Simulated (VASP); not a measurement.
# SiO2: band structure with TB-mBJ

SiO2:

```xyz
6
Lattice="4.2332 0.0000 0.0000 0.0000 4.2332 0.0000 0.0000 0.0000 2.6935" Properties=species:S:1:pos:R:3 pbc="T T T"
Si    0.0000    0.0000    0.0000
Si    2.1166    2.1166    1.3467
O     3.4155    0.8177    1.3467
O     1.2989    1.2989    0.0000
O     0.8177    3.4155    1.3467
O     2.9343    2.9343    0.0000
```

The cell comes from a database or a generator and needn't be the stable form of this composition.

- Program: VASP 6.6.1
- Task: band structure
- Functional: TB-mBJ
- Potentials or basis: VASP PAW PBE potentials, release 64 (Si, O)
- Cutoff: 520 eV
- k mesh: 6 × 6 × 10
- Occupations: gaussian, width 0.02 eV
- Spin: no spin polarisation
- Ladder: gaps
- Further INCAR settings: ALGO = Normal; EDIFF = 1e-06

| Property | Result |
| --- | --- |
| Band gap on the k mesh | 6.49 eV, direct |
| Band gap along the path | 6.49 eV, direct |

Levels at the corners of the path, in eV from the valence-band top:
```
point  band 12  band 13  band 14  band 15  band 16  band 17  band 18  band 19  band 20
    Γ    -2.72    -2.38    -0.81    -0.81     0.00     6.49     8.92    10.19    10.19
    X    -3.34    -2.37    -2.37    -0.95    -0.95     8.99     8.99    10.92    10.92
    X    -3.34    -2.37    -2.37    -0.95    -0.95     8.99     8.99    10.92    10.92
    M    -2.82    -2.32    -2.32    -1.95    -1.95     8.91     8.91    11.74    11.74
    M    -2.82    -2.32    -2.32    -1.95    -1.95     8.91     8.91    11.74    11.74
    Γ    -2.72    -2.38    -0.81    -0.81     0.00     6.49     8.92    10.19    10.19
    Γ    -2.72    -2.38    -0.81    -0.81     0.00     6.49     8.92    10.19    10.19
    Z    -4.12    -2.50    -2.50    -2.31    -2.31    10.36    10.36    14.35    14.37
    Z    -4.12    -2.50    -2.50    -2.31    -2.31    10.36    10.36    14.35    14.43
    R    -3.36    -1.96    -1.96    -1.54    -1.54    10.25    10.25    11.31    11.31
    R    -3.36    -1.96    -1.96    -1.54    -1.54    10.25    10.25    11.31    11.31
    A    -4.01    -1.56    -1.56    -1.40    -1.40     8.47     8.47    12.87    12.87
    A    -4.01    -1.56    -1.56    -1.40    -1.40     8.47     8.47    12.87    12.87
    Z    -4.12    -2.50    -2.50    -2.31    -2.31    10.36    10.36    14.35    14.39
    X    -3.34    -2.37    -2.37    -0.95    -0.95     8.99     8.99    10.92    10.92
    R    -3.36    -1.96    -1.96    -1.54    -1.54    10.25    10.25    11.31    11.31
    M    -2.82    -2.32    -2.32    -1.95    -1.95     8.91     8.91    11.74    11.74
    A    -4.01    -1.56    -1.56    -1.40    -1.40     8.47     8.47    12.87    12.87
```

Wall time 49 s on 2 MPI ranks on Intel(R) Xeon(R) 6975P-C (Granite Rapids) (shared host), peak memory 0.2 GiB a rank.
